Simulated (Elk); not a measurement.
# AuAg: changing the volume of the cell

Symmetry: R-3m, No. 166, trigonal system. The conventional cell has a = 2.915 Å, b = 2.915 Å, c = 14.192 Å, α = 90.00°, β = 90.00°, γ = 120.00°. Au (site symmetry -3m) has 6 Ag at 2.90 Å and 6 Au at 2.92 Å as nearest neighbours. Ag (site symmetry -3m) has 6 Au at 2.90 Å and 6 Ag at 2.92 Å as nearest neighbours.

The cell comes from a database or a generator and needn't be the stable form of this composition.

Kept alike: task band structure; functional PBEsol; k mesh 11 × 11 × 11; occupations fermi-dirac, width 0.05 eV; no spin polarisation. Program: Elk, all-electron APW+lo. The mesh is that of the run's cell of 2 atoms. No spin-orbit coupling.

```csv
"volume of cell, f (times the cell shown)",free energy over the lowest row (meV/atom)
0.85,134.06
0.9,34.00
0.95,0.00
1,11.58
1.05,56.28
1.1,122.50
```

The cell shown is the unstrained one; x, y and z are its Cartesian axes; atoms keep their fractions. For a metal such a mesh leaves the last digits unconverged.

What does the volume of the cell change here?

The free energy is lowest at 0.95, and 134.06 meV an atom higher at 0.85.

Time and hardware: 6 timed runs behind this (PBEsol band structure; inputs of 2 atoms) needed 2.5 to 2.7 min of wall time each (median 2.6 min), on 2 threads of Arm Neoverse V1. Launch command: `OMP_NUM_THREADS=2 elk`. The hosts were shared, so the times are rough.
